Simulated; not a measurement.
Cell and atoms are relaxed with the symmetry kept. Start:

```yaml
crystal:
  lattice:
    - [4.00000, 0.00000, 0.00000]
    - [0.00000, 4.00000, 0.00000]
    - [0.00000, 0.00000, 4.00000]
  atoms:
    - { symbol: Sn, position: [0.00000, 0.00000, 0.00000] }
    - { symbol: Pt, position: [0.00000, 0.50000, 0.50000] }
    - { symbol: Pt, position: [0.50000, 0.00000, 0.50000] }
    - { symbol: Pt, position: [0.50000, 0.50000, 0.00000] }
```

The calculation used DFT PBEsol, scalar-relativistic, plane waves, PAW.

Plane waves to 420 eV, a k mesh through Γ of 10×10×10 on the computed 4-atom cell and Gaussian smearing (0.10 eV); no spin polarisation.

**Question.** What does it relax to?

**Answer.** The volume increases by 0.08 Å³/atom to 16.08 Å³/atom, and the energy falls by 0.2 meV/atom. Final structure:
```yaml
crystal:
  lattice:
    - [4.00638, 0.00000, 0.00000]
    - [0.00000, 4.00638, 0.00000]
    - [0.00000, 0.00000, 4.00638]
  atoms:
    - { symbol: Sn, position: [0.00000, 0.00000, 0.00000] }
    - { symbol: Pt, position: [0.00000, 0.50000, 0.50000] }
    - { symbol: Pt, position: [0.50000, 0.00000, 0.50000] }
    - { symbol: Pt, position: [0.50000, 0.50000, 0.00000] }
```

Course of the relaxation (steps run on the plane waves of an earlier cell, and the basis is chosen afresh near the end, so energy and pressure can step there; trial steps that raised the energy were taken back; energies are free energies):

| step | E − E_final (meV/atom) | P (GPa) | V (Å³/atom) |
| --- | --- | --- | --- |
| 1 | 0.2 | 1.09 | 16.00 |
| 2 | 1.4 | -2.36 | 16.25 |
| 3 | 0.0 | -0.02 | 16.08 |
| 4 | 0.0 | -0.03 | 16.08 |

Spin–orbit coupling is left out, which can shift energies with elements as heavy as these.

A run of the PBEsol cell relaxation behind this (4 atoms in its input) took 69 s of wall time on one thread of Intel Xeon at 2.5 GHz (Skylake/Cascade Lake), with a peak memory of 0.44 GiB. The command was `dft run input.yaml --threads 1 --pin off --max-ram 2560MiB --backend cpu --events-out ev --progress --plain --runs-dir out`. The host was shared with other jobs. The program was a development build.
